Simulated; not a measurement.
A run of the program is set up as follows.

The input input.yaml:

```yaml
crystal:
  lattice:
    - [2.99455485, 0.0, 0.0]
    - [0.0, 2.99455485, 0.0]
    - [0.0, 0.0, 2.99455485]
  atoms:
    - { symbol: Ir, position: [0.5, 0.5, 0.5] }
    - { symbol: Al, position: [0.0, 0.0, 0.0] }
kpoints:
  mp_grid: { grid: [9, 9, 9] }
scf:
  occupations: { method: fermi_dirac, width: 0.05 }
hamiltonian:
  xc: pbesol
  pseudopotentials: { kind: all_electron, lapw: { basis_error: 0.001 } }
output:
  forces: true
  stress: true
relax:
  f_tol: 0.005
  max_steps: 60
  cell: { p_target: 10 }
```

Potentials or basis: all-electron LAPW, scalar-relativistic.

Run with:

```bash
$ dft run input.yaml --threads 1 --pin off --max-ram 3072MiB --backend cpu --events-out ev --progress --plain --runs-dir out
```

Task: What does it give for the space group after relaxing (to 0.05 Å)?

Result: Pm-3m (No. 221).

Task: Predict the relaxed cell.

Result: a = 2.951 Å, b = 2.951 Å, c = 2.951 Å, α = 90.00°, β = 90.00°, γ = 90.00°.

The path:
| step | energy change (eV) | largest force (eV/Å) | volume (Å³) |
| --- | --- | --- | --- |
| 1 | 0.0000 | 0.0000 | 26.85 |
| 2 | 0.0864 | 0.0000 | 25.05 |
| 3 | 0.0257 | 0.0000 | 25.76 |
| 4 | 0.0287 | 0.0000 | 25.71 |
| 5 | 0.0287 | 0.0000 | 25.71 |

The run has no spin-orbit coupling, so splittings on Ir are missing.

The PBEsol cell relaxation behind this (2 atoms in its input) took 33 s on one thread of Arm Neoverse V1, with a peak memory of 0.32 GiB. The host was shared, and the program was a development build.
